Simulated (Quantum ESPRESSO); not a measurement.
A run of Quantum ESPRESSO 7.5 is set up as follows.

File pw.in:

```
&CONTROL
  calculation = 'scf'
  prefix = 'pwscf'
  outdir = './tmp'
  pseudo_dir = './pseudo'
  tprnfor = .true.
  tstress = .true.
  disk_io = 'low'
/
&SYSTEM
  ibrav = 0
  celldm(1) = 8
  nat = 2
  ntyp = 2
  ecutwfc = 98
  nbnd = 58
  occupations = 'smearing'
  smearing = 'fd'
  degauss = 0.00367493
  noncolin = .true.
  lspinorb = .true.
  starting_magnetization(1) = 0
  starting_magnetization(2) = 0.0556
  angle1(2) = 90
  angle2(2) = 0
/
&ELECTRONS
  conv_thr = 4d-10
  electron_maxstep = 120
  mixing_beta = 0.3
/
ATOMIC_SPECIES
Pt   195.0840 Pt.upf
Ni    58.6934 Ni.upf
CELL_PARAMETERS alat
  0.3197416230591   0.1846029121479   0.9991089140730
 -0.3197416230591   0.1846029121479   0.9991089140730
  0.0000000000000  -0.3692058242958   0.9991089140730
ATOMIC_POSITIONS crystal
Pt     0.5000000000    0.5000000000    0.5000000000
Ni     0.0000000000    0.0000000000    0.0000000000
K_POINTS automatic
8 8 8 0 0 0
```

Contents of bands.in:

```
&CONTROL
  calculation = 'bands'
  prefix = 'pwscf'
  outdir = './tmp'
  pseudo_dir = './pseudo'
  disk_io = 'low'
  verbosity = 'high'
/
&SYSTEM
  ibrav = 0
  celldm(1) = 8
  nat = 2
  ntyp = 2
  ecutwfc = 98
  nbnd = 58
  occupations = 'smearing'
  smearing = 'fd'
  degauss = 0.00367493
  noncolin = .true.
  lspinorb = .true.
  starting_magnetization(1) = 0
  starting_magnetization(2) = 0.0556
  angle1(2) = 90
  angle2(2) = 0
/
&ELECTRONS
  conv_thr = 1d-08
  electron_maxstep = 120
  mixing_beta = 0.3
  diago_full_acc = .true.
  startingwfc = 'random'
/
ATOMIC_SPECIES
Pt   195.0840 Pt.upf
Ni    58.6934 Ni.upf
CELL_PARAMETERS alat
  0.3197416230591   0.1846029121479   0.9991089140730
 -0.3197416230591   0.1846029121479   0.9991089140730
  0.0000000000000  -0.3692058242958   0.9991089140730
ATOMIC_POSITIONS crystal
Pt     0.5000000000    0.5000000000    0.5000000000
Ni     0.0000000000    0.0000000000    0.0000000000
K_POINTS crystal
60
 0.0000000000  0.0000000000  0.0000000000 1
 0.0625000000  0.0000000000  0.0000000000 1
 0.1250000000  0.0000000000  0.0000000000 1
 0.1875000000  0.0000000000  0.0000000000 1
 0.2500000000  0.0000000000  0.0000000000 1
 0.3125000000  0.0000000000  0.0000000000 1
 0.3750000000  0.0000000000  0.0000000000 1
 0.4375000000  0.0000000000  0.0000000000 1
 0.5000000000  0.0000000000  0.0000000000 1
 0.5000000000  0.0378852066 -0.0378852066 1
 0.5000000000  0.0757704133 -0.0757704133 1
 0.5000000000  0.1136556199 -0.1136556199 1
 0.5000000000  0.1515408265 -0.1515408265 1
 0.5000000000  0.1894260331 -0.1894260331 1
 0.8105739669  0.5000000000  0.1894260331 1
 0.7760657483  0.5000000000  0.2239342517 1
 0.7415575298  0.5000000000  0.2584424702 1
 0.7070493112  0.5000000000  0.2929506888 1
 0.6725410927  0.5000000000  0.3274589073 1
 0.6380328742  0.5000000000  0.3619671258 1
 0.6035246556  0.5000000000  0.3964753444 1
 0.5690164371  0.5000000000  0.4309835629 1
 0.5345082185  0.5000000000  0.4654917815 1
 0.5000000000  0.5000000000  0.5000000000 1
 0.3750000000  0.3750000000  0.3750000000 1
 0.2500000000  0.2500000000  0.2500000000 1
 0.1250000000  0.1250000000  0.1250000000 1
 0.0000000000  0.0000000000  0.0000000000 1
 0.0313375470  0.0000000000 -0.0313375470 1
 0.0626750939  0.0000000000 -0.0626750939 1
 0.0940126409  0.0000000000 -0.0940126409 1
 0.1253501878  0.0000000000 -0.1253501878 1
 0.1566877348  0.0000000000 -0.1566877348 1
 0.1880252818  0.0000000000 -0.1880252818 1
 0.2193628287  0.0000000000 -0.2193628287 1
 0.2507003757  0.0000000000 -0.2507003757 1
 0.2820379227  0.0000000000 -0.2820379227 1
 0.3133754696  0.0000000000 -0.3133754696 1
 0.3447130166  0.0000000000 -0.3447130166 1
 0.6552869834  0.3447130166  0.0000000000 1
 0.6242295867  0.3757704133  0.0000000000 1
 0.5931721901  0.4068278099  0.0000000000 1
 0.5621147934  0.4378852066  0.0000000000 1
 0.5310573967  0.4689426033  0.0000000000 1
 0.5000000000  0.5000000000  0.0000000000 1
 0.6552869834  0.6552869834  0.1894260331 1
 0.6397582851  0.6397582851  0.2204834298 1
 0.6242295867  0.6242295867  0.2515408265 1
 0.6087008884  0.6087008884  0.2825982232 1
 0.5931721901  0.5931721901  0.3136556199 1
 0.5776434917  0.5776434917  0.3447130166 1
 0.5621147934  0.5621147934  0.3757704133 1
 0.5465860950  0.5465860950  0.4068278099 1
 0.5310573967  0.5310573967  0.4378852066 1
 0.5155286983  0.5155286983  0.4689426033 1
 0.5000000000  0.5000000000  0.5000000000 1
 0.5000000000  0.0000000000  0.0000000000 1
 0.6035246556  0.1149043389  0.1149043389 1
 0.7070493112  0.2298086777  0.2298086777 1
 0.8105739669  0.3447130166  0.3447130166 1
```

Potentials or basis: PseudoDojo 0.4 FR PBEsol standard.

Run with:

```sh
$ OMP_NUM_THREADS=1 mpirun -n 2 pw.x -nk 2 -in pw.in > pw.out
$ OMP_NUM_THREADS=1 mpirun -n 2 pw.x -nk 2 -in bands.in > bands.out
```

**Question.** Predict the band gap on the k mesh.

**Answer.** None (metal or under the smearing width).

**Question.** Estimate the absolute moment.

**Answer.** 1.15 μB per cell.

**Question.** Predict the net moment.

**Answer.** 1.05 μB per cell.

Stress tensor (GPa, compression positive):
```
-6.63  0.00  0.00
 0.00 -6.57  0.01
 0.00  0.01 -7.51
```

Caveat: the k mesh is coarse.

Timing: the PBEsol band structure with spin-orbit coupling behind this (2 atoms in its input) took 21 min on 2 MPI ranks of AMD EPYC 7R43 (Zen 3). The host was shared with other jobs, which can slow a run.
